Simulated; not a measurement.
# Cu2Se under changes of volume

One of the cells (16.276 Å³/atom); the others are scaled copies at fixed shape and fractional positions:

```
Se Cu
1.0
     0.00000    2.90101    2.90101
     2.90101    0.00000    2.90101
     2.90101    2.90101    0.00000
Se Cu
1 2
Direct
  0.00000 0.00000 0.00000
  0.25000 0.25000 0.25000
  0.75000 0.75000 0.75000
```

The cell comes from a database or a generator and needn't be the stable form of this composition.

* Program: an electronic-structure code
* Functional: PBE
* Potentials or basis: all-electron LAPW, scalar-relativistic
* Cutoff: 294 eV (chosen from the basis error)
* Basis error allowed: 0.001 eV/atom
* k mesh: 8 × 8 × 8
* Occupations: fermi-dirac, width 0.05 eV
* Spin: no spin polarisation

```csv
volume (Å³/atom),energy over the lowest point (meV/atom),pressure (GPa)
15.300,28.23,7.9
15.625,14.78,5.5
15.951,5.92,3.3
16.276,?,?
16.602,0.00,-0.2
16.927,2.08,-1.7
17.253,7.03,-3.1
```

**Question.** What does the run at 16.276 Å³/atom give?

**Answer.** Energy over the lowest point 1.14 meV/atom; pressure 1.5 GPa.

Worked out: A Birch-Murnaghan fit of order 3 (a polynomial in V^(-2/3)) to the other rows has its minimum at 16.55 Å³/atom with B0 = V·E''(V) = 82 GPa and B' = 5.0. It gives 1.15 meV/atom at 16.276 Å³/atom, against the run's 1.14, and -dE/dV = 1.4 GPa, against 1.5.

Energies are extrapolated to zero smearing.

Caveats: the run has no spin polarisation.

Run times: 7 timed runs behind this (PBE single point; inputs of 3 atoms) took 9.7 to 11 s of wall time each (median 11 s), on 2 threads of Arm Neoverse V1. Launch command: `dft run input.yaml --threads 2 --pin off --max-ram 6144MiB --backend cpu --events-out ev --progress --plain --runs-dir out`. The hosts were shared with other jobs. The program was a development build.
